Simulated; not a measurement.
# Cu: the effect of functional

Cu:

```
Cu
1.0
    -1.41334    1.41334    1.34799
     1.41334   -1.41334    1.34799
     1.41334    1.41334   -1.34799
Cu
1
Direct
  0.00000 0.00000 0.00000
```

This isn't the form of Cu at room conditions, which is fcc.

The cell isn't the ideal one: volume scaled by 0.94.

Alike in all runs:

* Program: an electronic-structure code
* Task: single point
* Potentials or basis: all-electron LAPW, scalar-relativistic
* Cutoff: 338 eV (chosen from the basis error)
* Basis error allowed: 0.001 eV/atom
* k mesh: 13 × 13 × 13
* Occupations: fermi-dirac, width 0.05 eV
* Spin: no spin polarisation

```csv
functional,pressure (GPa)
LDA,2.8
PBEsol,?
r2SCAN,11.8
```

Question: What does the run with functional PBEsol give?

Answer: Pressure 10.1 GPa.

Wall times: LDA single point, 12 s; PBEsol single point, 12 s; r2SCAN single point, 14 s. They ran on one thread of Arm Neoverse V1. This isn't a like-for-like benchmark. The hosts were shared, so the times are rough. The program was a development build.
